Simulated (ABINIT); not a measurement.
Runs of ABINIT 10.8.3 (patched build) on HgS. Symmetry: F-43m, No. 216, cubic system. The conventional cell has a = 5.852 Å, b = 5.852 Å, c = 5.852 Å, α = 90.00°, β = 90.00°, γ = 90.00°. Hg (site symmetry -43m) has 4 S at 2.53 Å as nearest neighbours. S (site symmetry -43m) is surrounded by 4 Hg at 2.53 Å. Measurements of this composition are mostly on another form, of space group No. 152.

```csv
level,gap on the mesh (eV),pressure (GPa)
revPBE,none,(b)
LDA,none,-1.0
BLYP,none,8.6
PBEsol,none,1.0
WC,none,(c)
r2SCAN,none,2.8
SCAN,none,1.6
AM05,none,(a)
PW91,none,4.4
RPBE,none,6.6
```

Alike in all rows: task band structure; potentials or basis JTH PAW PBE v2.0; no spin polarisation; cell as given; k mesh 8 × 8 × 8; cutoff (eV) 653; smearing fermi-dirac 0.05 eV.

Q: Estimate the missing entries.

A: (a) 1.5; (b) 6.0; (c) 1.3.

Caveats: the PAW data sets were made with another functional, which shifts forces and pressure a little; spin-orbit coupling is left out, which moves the levels of the heavy elements.

A k mesh can miss the band edges, and the runs leave out spin-orbit coupling on Hg.

A gap of «none» marks a metal or a gap under the smearing width.

Runs at the PBE level aren't shown here.

Cost: 10 timed runs behind this (inputs of 2 atoms) took 2.9 to 11 min of wall time each (median 3.1 min), on one thread of Intel Xeon Platinum 8375C (Ice Lake). Among them: RPBE band structure, 2.9 min; BLYP band structure, 3.1 min; PW91 band structure, 3.2 min; r2SCAN band structure, 11 min. This isn't a like-for-like benchmark. The hosts were shared with other jobs, which can slow a run.
